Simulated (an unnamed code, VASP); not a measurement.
# Two plane-wave programs on MgF2

```
Mg F
1.0
     4.97848    0.00000    0.00000
     0.00000    4.97848    0.00000
     0.00000    0.00000    4.97848
Mg F
4 8
Direct
  0.00000 0.50000 0.50000
  0.50000 0.50000 0.00000
  0.50000 0.00000 0.50000
  0.00000 0.00000 0.00000
  0.34067 0.15933 0.84067
  0.15933 0.84067 0.34067
  0.84067 0.34067 0.15933
  0.65933 0.65933 0.65933
  0.34067 0.34067 0.34067
  0.15933 0.65933 0.84067
  0.84067 0.15933 0.65933
  0.65933 0.84067 0.15933
```

Alike in both runs: functional PBE; dispersion D3(BJ); k mesh 6 × 6 × 6; occupations gaussian, width 0.02 eV; no spin polarisation.

The unnamed code relaxed the structure, and its values are those at the end. VASP's run is a single point on that final structure, the one shown.

|  | VASP | unnamed code |
| --- | --- | --- |
| version | VASP 6.6.1 | unnamed code |
| potentials or method | VASP PAW PBE potentials, release 64 (Mg, F) | scalar-relativistic, plane waves, PAW |
| plane-wave cutoff (eV) | 520 | 420 |
| valence electrons in the cell | 64 | 96 |

```tsv
	VASP	unnamed code	unnamed code less VASP
gap on the k mesh at the Fermi level (eV)	6.83	6.88	+0.046
least direct gap on the mesh (eV)	6.83	6.88	+0.046
pressure (GPa)	-1.1	0.0	+1.04
```

The two sets of potentials don't hold the same shells in valence.

A k mesh can miss the band edges. PBE gaps usually lie below the measured ones, often by a third to a half.

How long it took:

|  | unnamed code | VASP |
| --- | --- | --- |
| wall time | 6.4 s | not given |
| run on | 8 threads | 1 core |
| processor | Intel Xeon 6975P-C (Granite Rapids) | Intel Xeon Platinum 8259CL (Skylake/Cascade Lake) |
| launch command | `dft run input.yaml --threads 8 --pin off --max-ram 22528MiB --backend cpu --events-out ev --progress --plain --runs-dir out` | `mpirun -np 1 vasp_std > vasp.out` |

Each time is that of a single run on a host shared with other jobs, which can slow it. The unnamed code's time covers its whole relaxation, of 7 steps. The unnamed code was a development build.
